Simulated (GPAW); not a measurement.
Runs of GPAW 26.7.0 on Si2Ni. It takes space group Fm-3m (No. 225, cubic). Conventional cell: a = 5.406 Å, b = 5.406 Å, c = 5.406 Å, α = 90.00°, β = 90.00°, γ = 90.00°. Ni (site symmetry m-3m) is surrounded by 8 Si at 2.34 Å. Around Si (site symmetry -43m) lie 4 Ni at 2.34 Å. 

```tsv
level	gap on the mesh (eV)	pressure (GPa)	moment (μB)	relaxed volume (Å³/atom)
PBEsol+D3(BJ)+ATM	none	0.1	0.00	12.84
PBEsol+D4	none	0.1	0.00	12.91
PBEsol+D3	none	0.1	0.00	(b)
PBEsol+D3(BJ)	none	0.2	0.00	(a)
PBEsol	none	0.0	0.00	13.14
```

Alike in all rows: task relaxation of cell and atoms; potentials or basis PAW data sets generated in the run's folder for this functional, pw; spin collinear, ferromagnetic start; cell relaxed; k mesh 7 × 7 × 7; cutoff (eV) 600; smearing fermi-dirac 0.05 eV.

Task: Fill in the values left out.

Result: (a) 12.77; (b) 12.87.

Caveats: each step starts from the last one's moments, so a moment once lost doesn't come back; the stock nickel data set gives pressures a few GPa off other programs; the real-space grid changes only in steps as the cell moves; pairwise dispersion overbinds metals, which lowers pressure and volume (some runs).

A gap of «none» marks a metal or a gap under the smearing width.

Time and hardware: 5 timed runs behind this (inputs of 3 atoms) took 83 s to 2.7 min of wall time each (median 93 s), on one thread of Arm Neoverse V2. Of these: PBEsol cell relaxation, 83 s; PBEsol+D3 cell relaxation, 89 s; PBEsol+D3(BJ) cell relaxation, 94 s; PBEsol+D4 cell relaxation, 2.7 min. This isn't a like-for-like benchmark. The hosts were shared with other jobs.
